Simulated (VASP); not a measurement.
**ZnO (zincite): what each functional gives, and what it costs**

How far up the ladder of functionals must one climb to get the gap of ZnO (zincite) right? The levels: LDA, PBE, r2SCAN, TB-mBJ, BLYP, SCAN, HSE06, r2SCAN-EpsX, r2SCANh, PBE-EpsX and B3LYP. LASPH is on for some levels and off for others; the table marks which. The start is a cell from a database of measured crystal structures.

Calculated with VASP 6.6.1; LDA; plane waves and PAW (Zn, O), in the first sound run; inputs show where later runs differ.

**What experiment says.**

“Effect of Strain and Surface Proximity on the Acceptor Grouping in ZnO” (2023, pmc:10652265) quotes from earlier work for ZnO, wurtzite (bulk crystal): band gap (experimental band gap quoted from earlier work) about 3.38 eV [literature gap quoted in the computational methods as the target for the +U parameters …].

### 1. The starting structure

The structure is hexagonal, space group P6_3mc (No. 186). The conventional cell has a = 3.249 Å, b = 3.249 Å, c = 5.206 Å, α = 90.00°, β = 90.00°, γ = 120.00°. Nearest to Zn lie 4 O at 1.97 to 1.98 Å. Nearest to O lie 4 Zn at 1.97 to 1.98 Å. Farther neighbours and most contacts between anions are not listed.

As a file:

```cif
data_structure
_symmetry_space_group_name_H-M 'P 1'
_symmetry_Int_Tables_number 1
_cell_length_a 3.2493
_cell_length_b 3.2493
_cell_length_c 5.2057
_cell_angle_alpha 90.000
_cell_angle_beta 90.000
_cell_angle_gamma 120.000
_cell_volume 47.60
loop_
_atom_site_label
_atom_site_type_symbol
_atom_site_fract_x
_atom_site_fract_y
_atom_site_fract_z
_atom_site_occupancy
Zn1 Zn 0.33333 0.66667 0.50000 1
Zn2 Zn 0.66667 0.33333 0.00000 1
O3 O 0.66667 0.33333 0.37901 1
O4 O 0.33333 0.66667 0.87901 1
```

### 2. Bands with LDA

Levels along the symmetry lines show where the bands peak and cross; KPOINTS_OPT computes them in the converged potential. LDA, the lowest rung, knows the local density alone.

File INCAR:

```
SYSTEM = ZnO
PREC = Accurate
ENCUT = 520
EDIFF = 1E-06
NELM = 100
ISMEAR = 0
SIGMA = 0.02
LREAL = .FALSE.
ALGO = Normal
GGA = CA
NBANDS = 32
LORBIT = 11
LWAVE = .FALSE.
LCHARG = .FALSE.
KPAR = 8
```

File POSCAR:

```
ZnO
1.0
    3.2493080000      0.0000000000      0.0000000000
   -1.6246540000      2.8139832727      0.0000000000
    0.0000000000      0.0000000000      5.2057090000
Zn O
2 2
Direct
    0.3333333333      0.6666666667      0.5000000000
    0.6666666667      0.3333333333      0.0000000000
    0.6666666667      0.3333333333      0.3790100000
    0.3333333333      0.6666666667      0.8790100000
```

File KPOINTS:

```
Automatic mesh
0
Gamma
5 5 3
0 0 0
```

File KPOINTS_OPT:

```
Line mode
16
Line-mode
Reciprocal
  0.00000000   0.00000000   0.00000000 GAMMA
  0.50000000   0.00000000   0.00000000 M

  0.50000000   0.00000000   0.00000000 M
  0.33333333   0.33333333   0.00000000 K

  0.33333333   0.33333333   0.00000000 K
  0.00000000   0.00000000   0.00000000 GAMMA

  0.00000000   0.00000000   0.00000000 GAMMA
  0.00000000   0.00000000   0.50000000 A

  0.00000000   0.00000000   0.50000000 A
  0.50000000   0.00000000   0.50000000 L

  0.50000000   0.00000000   0.50000000 L
  0.33333333   0.33333333   0.50000000 H

  0.33333333   0.33333333   0.50000000 H
  0.00000000   0.00000000   0.50000000 A

  0.50000000   0.00000000   0.50000000 L
  0.50000000   0.00000000   0.00000000 M

  0.33333333   0.33333333   0.00000000 K
  0.33333333   0.33333333   0.50000000 H
```

Potentials, in the order of the species: Zn and O (PBE family, release 64).

Command:

```
> mpirun -np 8 vasp_std
```

Numbers of over 12 decimals in the logs are rounded to 6 here.

Log:

```text
[banner, memory and clock lines left out]
running    8 mpi-ranks, on    1 nodes
 distrk:  each k-point on    1 cores,    8 groups
 distr:  one band on    1 cores,    1 groups

 POSCAR found type information on POSCAR ZnO
 POSCAR found :  2 types and       4 ions
|                                                                             |
|           W    W    AA    RRRRR   N    N  II  N    N   GGGG   !!!           |
|           W    W   A  A   R    R  NN   N  II  NN   N  G    G  !!!           |
|           W    W  A    A  R    R  N N  N  II  N N  N  G       !!!           |
|           W WW W  AAAAAA  RRRRR   N  N N  II  N  N N  G  GGG   !            |
|           WW  WW  A    A  R   R   N   NN  II  N   NN  G    G                |
|           W    W  A    A  R    R  N    N  II  N    N   GGGG   !!!           |
|                                                                             |
|     For optimal performance we recommend to set                             |
|       NCORE = 2 up to number-of-cores-per-socket                            |
|     NCORE specifies how many cores store one orbital (NPAR=cpu/NCORE).      |
|     This setting can greatly improve the performance of VASP for DFT.       |
|     The default, NCORE=1 might be grossly inefficient on modern             |
|     multi-core architectures or massively parallel machines. Do your        |
|     Unfortunately you need to use the default for GW and RPA                |
|     calculations (for HF NCORE is supported but not extensively tested      |
|     yet).                                                                   |
|                                                                             |

|                                                                             |
|               ----> ADVICE to this user running VASP <----                  |
|                                                                             |
|     You enforced a specific xc type in the INCAR file but a different       |
|     [... a line on the potential file left out ...]
|     I HOPE YOU KNOW WHAT YOU ARE DOING!                                     |
|                                                                             |

 LDA part: xc-table for (Slater(with rela. corr.)+CA(PZ))
 , standard interpolation
 POSCAR, INCAR and KPOINTS ok, starting setup
 FFT: planning ... GRIDC
 FFT: planning ... GRID_SOFT
 FFT: planning ... GRID
 WAVECAR not read
 entering main loop
       N       E                     dE             d eps       ncg     rms          rms(c)
DAV:   1     0.307188147552E+03    0.30719E+03   -0.17349E+04   664   0.164E+03
DAV:   2     0.108289064419E+02   -0.29636E+03   -0.26996E+03   640   0.384E+02
DAV:   3    -0.233395789274E+02   -0.34168E+02   -0.33552E+02   776   0.121E+02
DAV:   4    -0.240068439580E+02   -0.66727E+00   -0.66665E+00   680   0.179E+01
DAV:   5    -0.240094478857E+02   -0.26039E-02   -0.26039E-02   768   0.117E+00    0.137E+01
DAV:   6    -0.210967581255E+02    0.29127E+01   -0.31219E+00   944   0.510E+01    0.891E+00
DAV:   7    -0.212519553976E+02   -0.15520E+00   -0.25015E+00   712   0.129E+01    0.538E+00
DAV:   8    -0.212232295408E+02    0.28726E-01   -0.41055E-01   824   0.480E+00    0.161E+00
DAV:   9    -0.211813850597E+02    0.41844E-01   -0.50589E-02   928   0.430E+00    0.381E-01
DAV:  10    -0.211817217601E+02   -0.33670E-03   -0.23530E-02   712   0.943E-01    0.547E-02
DAV:  11    -0.211817632205E+02   -0.41460E-04   -0.27301E-04   744   0.287E-01    0.241E-02
DAV:  12    -0.211817594116E+02    0.38090E-05   -0.76625E-05   816   0.216E-01    0.702E-03
DAV:  13    -0.211817592860E+02    0.12560E-06   -0.56647E-06   768   0.570E-02
   1 F= -.21181759E+02 E0= -.21181759E+02  d E =-.283546E-51
 Start KPOINTS_OPT (optional k-point list driver)
k-point batch [1-10\144]
       N       E                     dE             ncg
DAV:   1     0.158388383943E+04   -0.19072E+04      664
DAV:   2    -0.127162215235E+04   -0.28555E+04      640
DAV:   3    -0.160574712310E+04   -0.33412E+03      760
DAV:   4    -0.161248508386E+04   -0.67380E+01      712
DAV:   5    -0.161250791886E+04   -0.22835E-01      760
DAV:   6    -0.161250803486E+04   -0.11600E-03      712
DAV:   7    -0.161250803572E+04   -0.86048E-06      696
[...]
k-point batch [141-144\144]
       N       E                     dE             ncg
DAV:   1     0.964480172084E+04   -0.55291E+04      264
DAV:   2     0.851035995691E+04   -0.11344E+04      264
DAV:   3     0.838181740874E+04   -0.12854E+03      296
DAV:   4     0.837949275994E+04   -0.23246E+01      272
DAV:   5     0.837948528139E+04   -0.74785E-02      320
DAV:   6     0.837948524086E+04   -0.40534E-04      256
DAV:   7     0.837948524054E+04   -0.31367E-06      288
```

The job ended after 11 s (8 MPI ranks of Intel Xeon Platinum 8488C (Sapphire Rapids), shared host; peak memory 1.3 GiB; 82 s of CPU time).

Lines that name or quote the potential files are left out of all logs, and their timing lines are given in words.

From OUTCAR (step 2):

```text
ion  position               nearest neighbor table
   1  0.333  0.667  0.500-   4 1.97   3 1.98   3 1.98   3 1.98
   2  0.667  0.333  0.000-   3 1.97   4 1.98   4 1.98   4 1.98
   3  0.667  0.333  0.379-   2 1.97   1 1.98   1 1.98   1 1.98
   4  0.333  0.667  0.879-   1 1.97   2 1.98   2 1.98   2 1.98

  LATTYP: Found a hexagonal cell.
 ALAT       =     3.2493080000
 C/A-ratio  =     1.6020977390

 Subroutine GETGRP returns: Found 12 space group operations
 (whereof  6 operations were pure point group operations)

The static configuration has the point symmetry C_3v.
 The point group associated with its full space group is C_6v.

 Found     10 irreducible k-points:

   k-points           NKPTS =     10   k-points in BZ     NKDIM =     10   number of bands    NBANDS=     32

   dimension x,y,z NGX =    24 NGY =   24 NGZ =   40
   dimension x,y,z NGXF=    48 NGYF=   48 NGZF=   80

   ENCUT  =  520.0 eV  38.22 Ry    6.18 a.u.   6.04  6.04  9.68*2*pi/ulx,y,z

   NELECT =      36.0000    total number of electrons

 k-points in reciprocal lattice and weights: Automatic mesh
   0.00000000  0.00000000  0.00000000       0.013
   0.20000000 -0.00000000  0.00000000       0.080
   0.40000000 -0.00000000  0.00000000       0.080
   0.20000000  0.20000000  0.00000000       0.080
   0.40000000  0.20000000  0.00000000       0.080
   0.00000000  0.00000000  0.33333333       0.027
   0.20000000 -0.00000000  0.33333333       0.160
   0.40000000 -0.00000000  0.33333333       0.160
   0.20000000  0.20000000  0.33333333       0.160
   0.40000000  0.20000000  0.33333333       0.160

 average (electrostatic) potential at core
       1 -35.5624       2 -35.5624       3 -73.1286       4 -73.1286

 E-fermi :   0.9862

 k-point     1 :       0.0000    0.0000    0.0000
  band No.  band energies     occupation
    ...
     14      -0.0459      2.00000
     15      -0.0459      2.00000
     16       0.7036      2.00000
     17       0.7759      2.00000
     18       0.7759      2.00000
     19       1.5055      0.00000
     20       5.8468      0.00000
     21       8.8891      0.00000
     22      13.4034      0.00000
     23      13.4034      0.00000
    ...

 k-point     2 :       0.2000   -0.0000    0.0000
  band No.  band energies     occupation
    ...
     14      -1.2881      2.00000
     15      -0.5958      2.00000
     16      -0.5363      2.00000
     17       0.4259      2.00000
     18       0.5088      2.00000
     19       3.3747      0.00000
     20       7.1953      0.00000
     21       8.8380      0.00000
     22      10.8685      0.00000
     23      12.7206      0.00000
    ...

 k-point     3 :       0.4000   -0.0000    0.0000
  band No.  band energies     occupation
    ...
     14      -2.6523      2.00000
     15      -1.8894      2.00000
     16      -1.3735      2.00000
     17      -0.3203      2.00000
     18       0.0286      2.00000
     19       5.7098      0.00000
     20       8.0713      0.00000
     21       8.2631      0.00000
     22       9.1627      0.00000
     23      11.4007      0.00000
    ...

  Total       -1.9460081     -1.9460081     -1.4325142      0.0000000      0.0000000      0.0000000
  in kB      -65.5032653    -65.5032653    -48.2188921      0.0000000      0.0000000      0.0000000
  external PRESSURE =     -59.7418076 kB  Pullay stress =       0.0000000 kB

  energy-cutoff  :      520.00
  volume of cell :       47.60
      direct lattice vectors                 reciprocal lattice vectors
     3.249308000  0.000000000  0.000000000     0.307757836  0.177684070  0.000000000
    -1.624654000  2.813983273  0.000000000     0.000000000  0.355368139  0.000000000
     0.000000000  0.000000000  5.205709000     0.000000000  0.000000000  0.192096792

 POSITION                                       TOTAL-FORCE (eV/Angst)
 -----------------------------------------------------------------------------------
     -0.00000      1.87599      2.60285        -0.000000     -0.000000     -0.055988
      1.62465      0.93799      0.00000         0.000000      0.000000     -0.055988
      1.62465      0.93799      1.97302         0.000000      0.000000      0.055988
     -0.00000      1.87599      4.57587        -0.000000      0.000000      0.055988
 -----------------------------------------------------------------------------------
    total drift:                               -0.000000     -0.000000     -0.000167

  FREE ENERGIE OF THE ION-ELECTRON SYSTEM (eV)
  ---------------------------------------------------
  free  energy   TOTEN  =       -21.1817592860 eV

  energy  without entropy=      -21.1817592860  energy(sigma->0) =      -21.18175929

 total charge
# of ion       s       p       d       tot
------------------------------------------
    1        0.469   0.502   9.909  10.880
    2        0.469   0.502   9.909  10.880
    3        1.534   3.432   0.000   4.966
    4        1.534   3.432   0.000   4.966
--------------------------------------------------
tot          4.006   7.866  19.818  31.690

[... 3 further parts left out ...]
```

The PAW data sets were made with PBE, though LDA sets exist; this is a small mismatch. At this level the cell is under a tension of 6.0 GPa, so at these settings it is away from equilibrium.

Numbers from this step:

```
SCF cycles                        : 13
electrons                         : 36
bands                             : 32
irreducible k-points              : 10
symmetry operations               : 12
free energy (TOTEN)               : -21.18 eV
Fermi energy                      : 0.9862 eV
pressure                          : -5.974 GPa
metallic                          : no
least gap on mesh and path        : 0.7296 eV
least direct gap on mesh and path : 0.7296 eV
valence top at k                  : 0, 0, 0
conduction bottom at k            : 0, 0, 0
least direct gap at k             : 0, 0, 0
```

The electronic bands at the labelled points (eV, zero at the valence-band top; v1 is the highest filled band, c1 the lowest empty one):

```
          point     v4     v3     v2     v1    c1    c2    c3
              Γ  -0.82  -0.07   0.00   0.00  0.73  5.07  8.11
0.47 of the way  -1.61  -1.46  -0.45  -0.35  2.99  6.74  8.03
              M  -2.87  -2.31  -1.31  -0.84  5.66  6.69  7.45
0.53 of the way  -3.28  -2.41  -1.59  -1.25  6.42  7.35  7.48
              K  -3.55  -1.95  -1.95  -1.74  7.49  7.56  7.56
0.53 of the way  -2.18  -1.60  -0.58  -0.56  3.50  7.13  8.11
              Γ  -0.82  -0.07   0.00   0.00  0.73  5.07  8.11
0.47 of the way  -0.71  -0.71  -0.10  -0.10  1.78  4.65  8.50
              A  -0.41  -0.41  -0.41  -0.41  3.38  3.38  9.92
0.47 of the way  -1.29  -1.29  -0.89  -0.89  4.57  4.57  9.37
              L  -1.53  -1.53  -1.37  -1.37  5.57  5.57  8.28
0.47 of the way  -2.10  -2.10  -1.28  -1.28  6.25  6.25  8.32
              H  -2.73  -2.73  -1.24  -1.24  7.83  7.83  7.87
0.47 of the way  -1.50  -1.50  -1.27  -1.27  5.23  5.23  9.06
              A  -0.41  -0.41  -0.41  -0.41  3.38  3.38  9.92
      jump to L  -1.53  -1.53  -1.37  -1.37  5.57  5.57  8.28
0.53 of the way  -2.33  -2.09  -1.15  -1.01  5.38  6.39  7.81
              M  -2.87  -2.31  -1.31  -0.84  5.66  6.69  7.45
      jump to K  -3.55  -1.95  -1.95  -1.74  7.49  7.56  7.56
0.47 of the way  -3.50  -2.00  -1.62  -1.62  7.61  7.64  7.64
              H  -2.73  -2.73  -1.24  -1.24  7.83  7.83  7.87
```

Of the projections kept (Zn, O), the largest for each band there; the rest of the weight can lie on other orbitals:

```csv
point,v4,v3,v2,v1,c1,c2,c3
Γ,O 0.62,O 0.66,O 0.64,O 0.64,Zn 0.58,Zn 0.79,O 0.74
M,Zn 0.58,O 0.58,O 0.53,O 0.63,Zn 0.60,Zn 0.56,Zn 0.68
K,Zn 0.78,Zn 0.51,Zn 0.51,O 0.53,Zn 0.90,Zn 0.51,Zn 0.51
Γ,O 0.62,O 0.66,O 0.64,O 0.64,Zn 0.58,Zn 0.79,O 0.74
A,O 0.63,O 0.63,O 0.63,O 0.63,O 0.57,O 0.57,Zn 0.76
L,O 0.59,O 0.59,O 0.59,O 0.59,Zn 0.77,Zn 0.77,O 0.59
```

Force by atom:

| atom | x (eV/Å) | y (eV/Å) | z (eV/Å) | size |
| --- | --- | --- | --- | --- |
| Zn1 | 0.0000 | 0.0000 | -0.0560 | 0.0560 |
| Zn2 | 0.0000 | 0.0000 | -0.0560 | 0.0560 |
| O3 | 0.0000 | 0.0000 | 0.0560 | 0.0560 |
| O4 | 0.0000 | 0.0000 | 0.0560 | 0.0560 |

The gap is 0.73 eV, direct at Γ. The gap lies -2.65 eV from the measured 3.38 eV.

[end of part 1 of 7]

[Lines on the potential files, build, host, timing and source positions are cut from VASP's logs without a mark.]

[Logs are printed without paths, hosts, clocks, repeated set-up lines and the standing remarks that a program may print on its own settings, such as how far it seeks lower states.]

[Hosts, paths, dates, database ids (printed as entryN), source tags and the programs' standing remarks are cut or masked in the printed files.]

[A measured line is paired with the nearest computed mode of its activity, which favours agreement.]

[In band tables of VASP the shares of atoms and orbitals are scaled to a sum of 1 inside the atoms' spheres.]
